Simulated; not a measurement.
**Al16SO23: frames of a relaxation, S_O, charge +0, atoms relaxed at the host's cell**

Computed with a plane-wave PAW code (scalar-relativistic, PAW set soft_2): PBE, no spin polarisation, 420 eV cutoff, k-mesh 2×2×2 shifted by half a step.

Positions in Å and forces in eV/Å; free energies count from the last frame.

```
40
Lattice="-4.809 -2.776 4.375 4.809 -2.776 4.375 0.000 5.552 4.375" Properties=species:S:1:pos:R:3:forces:R:3 pbc="T T T" step=1 dE=3.149eV
Al    0.000    0.000    1.941    0.014   -0.010    0.007
Al    0.000   -2.776    6.316    0.012    0.055    0.124
Al   -2.404    1.388    6.316   -0.091    0.012    0.043
Al    2.404    1.388    6.316    4.236    0.042   -3.931
Al    0.000    0.000    4.622    0.012   -0.055   -0.124
Al    0.000   -2.776    8.996    0.014    0.010   -0.007
Al   -2.404    1.388    8.996   -0.091   -0.012   -0.043
Al    2.404    1.388    8.996    4.236   -0.042    3.931
Al    0.000    0.000    8.503   -4.646   -7.091    4.260
Al    0.000    2.776    4.128    0.079    0.028   -0.020
Al    2.404   -1.388    4.128    0.032    0.124    0.032
Al   -2.404   -1.388    4.128   -0.016   -0.022   -0.029
Al    0.000    0.000   11.184    0.079   -0.028    0.020
Al    0.000    2.776    6.809   -4.646    7.091   -4.260
Al    2.404   -1.388    6.809    0.032   -0.124   -0.032
Al   -2.404   -1.388    6.809   -0.016    0.022    0.029
S     0.932    1.388    7.656   -0.194    0.000    0.000
O    -3.877    1.388    7.656   -0.045    0.000    0.000
O    -1.472   -2.776    7.656    0.004   -0.004   -0.010
O    -1.472    0.000    3.281    0.004    0.004    0.010
O    -0.736    1.501    5.469   -0.159   -0.036   -0.241
O    -0.736   -1.275    9.844   -0.008    0.006    0.021
O    -3.140   -2.663    5.469    0.009    0.002    0.008
O     1.668   -2.663    5.469    0.108    0.306    0.389
O     0.736   -1.501    7.656    0.020   -0.316   -0.006
O     0.736    1.275    3.281   -0.008    0.003    0.015
O     3.140    2.663    7.656    0.659    0.440   -0.049
O    -1.668    2.663    7.656   -0.300    0.123    0.023
O    -1.668    0.113    7.656   -0.300   -0.123   -0.023
O     3.140    0.113    7.656    0.659   -0.440    0.049
O     0.736   -1.275    3.281    0.020    0.316    0.006
O     0.736   -4.051    7.656   -0.008   -0.003   -0.015
O     1.668   -0.113    5.469    0.108   -0.306   -0.389
O    -3.140   -0.113    5.469    0.009   -0.002   -0.008
O    -0.736    1.275    9.844   -0.159    0.036    0.241
O    -0.736    4.051    5.469   -0.008   -0.006   -0.021
O    -0.932   -1.388    5.469    0.022    0.000    0.000
O     3.877   -1.388    5.469   -0.011    0.000    0.000
O     1.472    2.776    5.469    0.170    0.424   -0.581
O     1.472    0.000    9.844    0.170   -0.424    0.581
```

```
40
Lattice="-4.809 -2.776 4.375 4.809 -2.776 4.375 0.000 5.552 4.375" Properties=species:S:1:pos:R:3:forces:R:3 pbc="T T T" step=2 dE=0.441eV
Al    0.012    0.041    1.937    0.187    0.465    0.254
Al    0.000   -2.792    6.314    0.154    0.004    0.082
Al   -2.398    1.373    6.322   -0.156    0.015    0.000
Al    2.444    1.393    6.265    0.923   -0.018   -0.851
Al    0.000    0.016    4.623    0.154   -0.004   -0.082
Al    0.012   -2.817    9.001    0.187   -0.465   -0.254
Al   -2.398    1.403    8.990   -0.156   -0.015    0.000
Al    2.444    1.384    9.048    0.923    0.018    0.851
Al   -0.084   -0.145    8.597   -1.059   -2.026    0.943
Al    0.011    2.793    4.109    0.250   -0.329   -0.502
Al    2.402   -1.397    4.122   -0.097   -0.069   -0.010
Al   -2.400   -1.372    4.127   -0.068   -0.021    0.024
Al    0.011   -0.016   11.203    0.250    0.329    0.502
Al   -0.084    2.921    6.715   -1.059    2.026   -0.943
Al    2.402   -1.379    6.816   -0.097    0.069    0.010
Al   -2.400   -1.404    6.810   -0.068    0.021   -0.024
S     0.846    1.388    7.656   -0.498    0.000    0.000
O    -3.859    1.388    7.656   -0.074    0.000    0.000
O    -1.465   -2.790    7.658   -0.029    0.182   -0.020
O    -1.465    0.014    3.279   -0.029   -0.182    0.020
O    -0.756    1.532    5.436   -0.272    0.154   -0.136
O    -0.691   -1.362    9.915   -0.130    0.634   -0.740
O    -3.134   -2.650    5.459    0.043    0.011    0.096
O     1.681   -2.661    5.490    0.064    0.244    0.298
O     0.739   -1.553    7.672   -0.179    0.012    0.189
O     0.746    1.285    3.287   -0.080    0.029   -0.176
O     3.155    2.653    7.663    0.475    0.520   -0.198
O    -1.703    2.694    7.631   -0.002    0.142   -0.034
O    -1.703    0.082    7.682   -0.002   -0.142    0.034
O     3.155    0.123    7.649    0.475   -0.520    0.198
O     0.739   -1.223    3.266   -0.179   -0.012   -0.189
O     0.746   -4.062    7.651   -0.080   -0.029    0.176
O     1.681   -0.116    5.447    0.064   -0.244   -0.298
O    -3.134   -0.126    5.479    0.043   -0.011   -0.096
O    -0.756    1.244    9.876   -0.272   -0.154    0.136
O    -0.691    4.138    5.397   -0.130   -0.634    0.740
O    -0.923   -1.388    5.469    0.048    0.000    0.000
O     3.861   -1.388    5.469    0.329    0.000    0.000
O     1.478    2.798    5.443    0.073    0.306   -0.354
O     1.478   -0.022    9.869    0.073   -0.306    0.354
```

```
40
Lattice="-4.809 -2.776 4.375 4.809 -2.776 4.375 0.000 5.552 4.375" Properties=species:S:1:pos:R:3:forces:R:3 pbc="T T T" step=6 dE=0.000eV
Al    0.025    0.081    1.959   -0.002   -0.001    0.001
Al    0.008   -2.797    6.307    0.003    0.000    0.006
Al   -2.406    1.364    6.321   -0.006   -0.002   -0.002
Al    2.460    1.405    6.234    0.000    0.005    0.001
Al    0.008    0.020    4.630    0.003    0.000   -0.006
Al    0.025   -2.857    8.978   -0.002    0.001   -0.001
Al   -2.406    1.413    8.991   -0.006    0.002    0.002
Al    2.460    1.372    9.078    0.000   -0.005   -0.001
Al   -0.135   -0.219    8.608    0.012    0.001   -0.011
Al    0.037    2.763    4.078   -0.002    0.000   -0.003
Al    2.399   -1.404    4.113   -0.002   -0.001   -0.004
Al   -2.389   -1.365    4.139    0.001    0.004    0.000
Al    0.037    0.013   11.234   -0.002    0.000    0.003
Al   -0.135    2.995    6.704    0.012   -0.001    0.011
Al    2.399   -1.372    6.824   -0.002    0.001    0.004
Al   -2.389   -1.411    6.798    0.001   -0.004    0.000
S     0.811    1.388    7.656   -0.010    0.000    0.000
O    -3.874    1.388    7.656    0.000    0.000    0.000
O    -1.462   -2.787    7.651   -0.002    0.000   -0.003
O    -1.462    0.011    3.287   -0.002    0.000    0.003
O    -0.778    1.545    5.414   -0.006    0.000    0.000
O    -0.713   -1.366    9.863    0.001    0.003    0.003
O    -3.128   -2.645    5.468    0.001   -0.004   -0.002
O     1.697   -2.651    5.515   -0.001    0.005    0.003
O     0.734   -1.565    7.678    0.007    0.007    0.000
O     0.755    1.282    3.266    0.000   -0.003    0.003
O     3.186    2.676    7.656    0.003    0.005    0.002
O    -1.720    2.704    7.640   -0.006   -0.001   -0.001
O    -1.720    0.072    7.672   -0.006    0.001    0.001
O     3.186    0.101    7.656    0.003   -0.005   -0.002
O     0.734   -1.211    3.259    0.007   -0.007    0.000
O     0.755   -4.058    7.671    0.000    0.003   -0.003
O     1.697   -0.126    5.422   -0.001   -0.005   -0.003
O    -3.128   -0.131    5.470    0.001    0.004    0.002
O    -0.778    1.232    9.898   -0.006    0.000    0.000
O    -0.713    4.142    5.449    0.001   -0.003   -0.003
O    -0.908   -1.388    5.469    0.000    0.000    0.000
O     3.885   -1.388    5.469    0.002    0.000    0.000
O     1.474    2.811    5.410    0.003    0.003   -0.002
O     1.474   -0.035    9.903    0.003   -0.003    0.002
```

Run times: 4 timed runs behind this (inputs of 10 to 40 atoms) took 1.2 to 25 s of wall time each, on 8 threads of Arm Neoverse V2. Among them: PBE single point (40 atoms), 1.2 s; PBE cell relaxation (10 atoms), 3.4 s; PBE relaxation (40 atoms), 25 s. Launch command: `dft run input.yaml --threads 8 --pin off --max-ram 16384MiB --backend cpu --events-out ev --progress --plain --runs-dir out`. Each time covers all that its run computed. The machines were shared, and the program was a development build.
